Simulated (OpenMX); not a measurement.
MgSc:

```
Sc Mg
1.0
     3.59645    0.00000    0.00000
     0.00000    3.59645    0.00000
     0.00000    0.00000    3.59645
Sc Mg
1 1
Direct
  0.50000 0.50000 0.50000
  0.00000 0.00000 0.00000
```

The cell comes from a database or a generator and needn't be the stable form of this composition.

```yaml
Program: OpenMX 3.8.5
Task: single point
Functional: PBE
Potentials_or_basis: OpenMX 2013 PBE set, Sc7.0-s3p2d2, Mg7.0-s3p2d1, grid cutoff 500 Ry
k_mesh: 7 × 7 × 7
Occupations: fermi-dirac, width 0.05 eV
Spin: no spin polarisation
```

On this cell: pressure 0.0 GPa; largest force zero by symmetry; band gap on the k mesh none (metal or under the smearing width).

The same run follows on a disturbed copy (atoms moved at random, drawn with an rms of 0.05 Å):

```
CELL_PARAMETERS angstrom
3.59645 0.00000 0.00000
0.00000 3.59645 0.00000
0.00000 0.00000 3.59645
ATOMIC_POSITIONS crystal
Sc 0.50614 0.48885 0.50678
Mg 0.00351 0.00586 0.99669
```

**Question.** What changes?

**Answer.** The energy (extrapolated to zero smearing) moves by +4.6 meV/atom; pressure 0.1 GPa; largest force 0.263 eV/Å; band gap on the k mesh none (metal or under the smearing width).

Forces in eV/Å, atoms in the order of the input:
```
Sc  -0.035  0.224 -0.133
Mg   0.038 -0.212  0.123
```

Caveats: the basis of atomic orbitals isn't converged, which shifts pressures, moduli and gaps.

Of two timed runs behind this (PBE single point; inputs of 2 atoms), the shorter needed 55 s of wall time and the longer 60 s, on one thread of Arm Neoverse V2. Launch command: `openmx MgSc.dat -nt 1 > MgSc.std`. The hosts were shared, so the times are rough.
